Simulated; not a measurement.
# Convergence of GdIn

```
CELL_PARAMETERS angstrom
3.79966 0.00000 0.00000
0.00000 3.79966 0.00000
0.00000 0.00000 3.79966
ATOMIC_POSITIONS crystal
Gd 0.00000 0.00000 0.00000
In 0.50000 0.50000 0.50000
```

Atom numbers follow the list: Gd1, In2.

The cell is the one relaxed in the Materials Project (mp-21005), not relaxed further here; entries there can be hypothetical.

Where the f shell is localised, expect the real compound to differ from this run without U.

The magnetic state is the one reached from the start moments; no search over orders was made, so it needn't be the ground state.

Spin–orbit coupling is left out, though it moves levels of the heavy atoms by tenths of an eV or more.

Computed with an electronic-structure code, DFT, PBEsol, all-electron LAPW, scalar-relativistic.

Sampling and basis: a Γ-centred 9×9×9 k mesh, Fermi–Dirac smearing of 0.05 eV, basis error target 1 meV/atom, spin-polarised from start moments Gd1 7 μB. One setting is then changed at a time.

| basis error target (meV/atom) | free energy less the base's (meV/atom) | P (GPa) | moment (μB) | cutoff chosen (eV) |
| --- | --- | --- | --- | --- |
| 1 (base) | 0.0 | -2.36 | 7.203 | 183 |
| 3 | ? | -2.36 | 7.203 | 160 |
| 10 | 1.7 | -2.34 | 7.203 | 136 |
| 30 | ? | -2.30 | 7.203 | 116 |
| 0.1 | -0.2 | -2.36 | 7.203 | 233 |

**Question.** Fill in "free energy less the base's (meV/atom)" for the row "30".

**Answer.** 5.9.

**Question.** What belongs in the row "3", column "free energy less the base's (meV/atom)"?

**Answer.** 0.4.

Time and hardware: 5 timed runs behind this (inputs of 2 atoms) took 19 to 58 s of wall time each (median 28 s), on one thread of Arm Neoverse V1 (where recorded). Launch command of the longest: `dft run input.yaml --threads 1 --pin off --max-ram 3072MiB --backend cpu --events-out ev --progress --plain --runs-dir out`. Some hosts were shared with other jobs. The program was a development build.
